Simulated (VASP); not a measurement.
HgTe under changes of volume

One of the cells (29.929 Å³/atom); the others are scaled copies at fixed shape and fractional positions:

```xyz
6
Lattice="4.5174 0.0000 0.0000 -2.2587 3.9121 0.0000 0.0000 0.0000 10.1612" Properties=species:S:1:pos:R:3 pbc="T T T"
Hg    2.8890    0.0000    3.3871
Hg   -1.4445    2.5019    6.7742
Hg    0.8142    1.4102    0.0000
Te    2.4507    0.0000    8.4677
Te    3.2920    2.1224    1.6935
Te    1.0333    1.7897    5.0806
```

Measurements of this composition are mostly on another form, of space group No. 216.

```yaml
Program: VASP 6.6.1
Functional: PBEsol
Potentials_or_basis: VASP PAW PBE potentials, release 64 (Hg, Te)
Cutoff: 520 eV
k_mesh: 6 × 6 × 4
Occupations: gaussian, width 0.02 eV
Spin: no spin polarisation
```

```tsv
volume (Å³/atom)	energy over the lowest point (meV/atom)	pressure (GPa)	gap on the mesh (eV)	largest force (eV/Å)
28.732	8.32	2.3	0.34	0.227
29.331	?	?	?	?
29.929	0.00	0.0	0.29	0.010
30.528	1.74	-1.0	0.27	0.106
31.126	6.80	-1.8	0.26	0.200
```

**Question.** What does the run at 29.331 Å³/atom give?

**Answer.** Energy over the lowest point 2.03 meV/atom; pressure 1.0 GPa; gap on the mesh 0.31 eV; largest force 0.106 eV/Å.

Worked out: A Birch-Murnaghan fit of order 2 (a polynomial in V^(-2/3)) to the other rows has its minimum at 29.95 Å³/atom with B0 = V·E''(V) = 50 GPa at fixed shape and positions, which overstates the stiffness. It gives 2.08 meV/atom at 29.331 Å³/atom, against the run's 2.03, and -dE/dV = 1.1 GPa, against 1.0. A straight line through the other rows of the gap, of slope -1.03 eV per unit of ln V, gives 0.32 eV, against the run's 0.31.

Energies are extrapolated to zero smearing.

Caveats: the PAW data sets were made with another functional, which shifts forces and pressure a little; spin-orbit coupling is left out, which moves the levels of the heavy elements.

A mesh can miss the band edges.

Timing: 5 timed runs behind this (PBEsol equation of state; inputs of 6 atoms) took 66 to 79 s of wall time each (median 70 s), on 2 MPI ranks of Intel Xeon Platinum 8259CL (Skylake/Cascade Lake). Launch command: `mpirun -np 2 vasp_std > vasp.out`. The hosts were shared, so the times are rough.
